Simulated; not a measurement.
Wanted: the native input for a run.

```yaml
Task: single point
Functional: PBE
Potentials_or_basis: built-in PAW
Cutoff: "420 eV (not typed: the program's choice for these potentials)"
k_mesh: 7 × 7 × 7
Occupations: gaussian, width 0.027 eV
Spin: no spin polarisation
```

Crystal: In2Au.

```
Au In
1.0
     0.00000    3.25100    3.25100
     3.25100    0.00000    3.25100
     3.25100    3.25100    0.00000
Au In
1 2
Direct
  0.00000 0.00000 0.00000
  0.75000 0.75000 0.75000
  0.25000 0.25000 0.25000
```

These files were run (other wordings do the same):

input.yaml

```yaml
crystal:
  lattice:
    - [0.0, 3.251, 3.251]
    - [3.251, 0.0, 3.251]
    - [3.251, 3.251, 0.0]
  atoms:
    - { symbol: Au, position: [0.0, 0.0, 0.0] }
    - { symbol: In, position: [0.75, 0.75, 0.75] }
    - { symbol: In, position: [0.25, 0.25, 0.25] }
hamiltonian:
  xc: pbe
  pseudopotentials: { kind: paw }
kpoints:
  mp_grid: { grid: [7, 7, 7] }
scf:
  occupations: { method: gaussian, width: 0.027 }
output:
  forces: true
  stress: true
  eigenvalues: true
```

Potentials or basis: built-in PAW.

Run with:

```console
$ dft run input.yaml --threads 2 --pin off --max-ram 5632MiB --backend cpu --events-out ev --progress --plain --runs-dir out
```

Results of the run:

```yaml
Pressure: 5.7 GPa
Band_gap_on_the_k_mesh: none (metal or under the smearing width)
```

It took 1.6 s on 2 threads of Arm Neoverse V1, on a shared host, peak memory 0.35 GiB.
